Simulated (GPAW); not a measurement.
Crystal: CdAs2.

```
CELL_PARAMETERS angstrom
-4.01906 4.01906 2.36282
4.01906 -4.01906 2.36282
4.01906 4.01906 -2.36282
ATOMIC_POSITIONS crystal
Cd 0.00000 0.00000 0.00000
Cd 0.75000 0.25000 0.50000
As 0.43671 0.62500 0.31171
As 0.87500 0.68671 0.31171
As 0.31329 0.12500 0.68829
As 0.37500 0.56329 0.68829
```

The cell is a database's computed one.

Base run:

```yaml
Program: GPAW 26.7.0
Functional: PBEsol
Potentials_or_basis: PAW data sets generated in the run's folder for this functional
Cutoff: 600 eV
Basis: pw
k_mesh: 7 × 7 × 7
Occupations: fermi-dirac, width 0.05 eV
Spin: no spin polarisation
```

Its results: band gap on the k mesh 0.24 eV, indirect (least direct gap 1.05 eV); pressure -1.3 GPa; largest force 0.138 eV/Å.

Task: The run is repeated on the same cell with these changes: k mesh from 7 × 7 × 7 to 5 × 5 × 5. What comes out?

Result: Band gap on the k mesh 0.39 eV, indirect (least direct gap 1.05 eV); pressure -1.3 GPa; largest force 0.131 eV/Å.

Caveats: an odd mesh through Γ misses points on the zone boundary, where band edges often lie (some runs); the mesh misses the band edges, which the band path finds closer together (some runs).

Wall time of the runs with 6 atoms in the input: PBEsol single point, 5.4 min; PBEsol band structure, 8.7 min. They ran on one thread of Arm Neoverse V1. The times give a sense of scale, and aren't a controlled comparison. The hosts were shared with other jobs, which can slow a run.
